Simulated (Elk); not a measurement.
# Mo: equation of state with LDA

Mo:

```
Mo
1.0
    -1.58381    1.58381    1.58381
     1.58381   -1.58381    1.58381
     1.58381    1.58381   -1.58381
Mo
1
Direct
  0.00000 0.00000 0.00000
```

```yaml
Program: Elk 11.2.3 (patched build)
Task: equation of state
Functional: LDA
Potentials_or_basis: APW+lo converged
rgkmax: 10
k_mesh: 12 × 12 × 12
Occupations: fermi-dirac, width 0.05 eV
Spin: no spin polarisation
Muffin-tin_radii: Mo 2.43 bohr
gmaxvr: 20
lmaxapw: 10
lmaxo: 8
nrmtscf: 1.5
nxlo: 2
lorbcnd: yes
nempty: 8
epspot: 1e-06
epsengy: 1e-05
maxscl: 120
tforce: yes
```

```yaml
Equilibrium_volume: 15.07 Å³/atom
Bulk_modulus: 297 GPa
Pressure_derivative_of_the_bulk_modulus: 4.4
```

Energy against volume, from the lowest point:
| volume (Å³/atom) | energy (meV/atom) |
| --- | --- |
| 14.938 | 0.00 |
| 15.256 | 1.15 |
| 15.574 | 13.91 |
| 15.892 | 37.06 |
| 16.209 | 69.51 |
| 16.527 | 110.22 |
| 16.845 | 158.34 |

All runs of the series together: 65 s on 4 threads of AMD EPYC 7R13 Processor (Zen 3), with other jobs on the host.
